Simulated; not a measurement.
**LiZn under strains and displacements**

Theory: DFT PBE, scalar-relativistic, plane waves, PAW.

Plane waves to 420 eV, a k mesh through Γ of 12×12×12 on the computed 4-atom cell and Gaussian smearing (0.10 eV); no spin polarisation.

Reference cell:

```yaml
crystal:
  lattice:
    - [0.00000, 3.11100, 3.11100]
    - [3.11100, 0.00000, 3.11100]
    - [3.11100, 3.11100, 0.00000]
  atoms:
    - { symbol: Li, position: [0.50000, 0.50000, 0.50000] }
    - { symbol: Li, position: [0.75000, 0.75000, 0.75000] }
    - { symbol: Zn, position: [0.00000, 0.00000, 0.00000] }
    - { symbol: Zn, position: [0.25000, 0.25000, 0.25000] }
```

Each variant moves atoms of this cell by the vectors given, if any (Å), and then applies a symmetric strain (tensor components, Cartesian axes). The reference cell isn't relaxed at this level. Energies are per atom at zero smearing, counted from the lowest variant. Pressure is positive in compression.

1. strain (xx yy zz yz xz xy, %) 3.29 3.29 3.29 0.00 0.00 0.00
2. strain (xx yy zz yz xz xy, %) 3.81 3.81 3.81 0.00 0.00 0.00
3. strain (xx yy zz yz xz xy, %) 2.07 2.07 2.07 0.00 0.00 0.00
4. strain (xx yy zz yz xz xy, %) 4.17 4.17 4.17 0.00 0.00 0.00

```csv
result,ΔE (meV/atom),P (GPa)
A,24.6,-4.56
B,13.1,-4.01
C,0.0,-3.12
D,19.6,-4.34
```

Which variant gave which result?

A is 4, B is 1, C is 3, D is 2. The pressure falls as the cell grows: from the smallest volume to the largest the variants are 3, 1, 2, 4.

Timing: 4 timed runs behind this (PBE single point; inputs of 4 atoms) took 6 to 7 s of wall time each, on one thread (processor not recorded). Launch command: `dft run input.yaml --threads 1 --pin off --max-ram 1331MiB --backend cpu --events-out ev --progress --plain --runs-dir out`. The program was a development build.
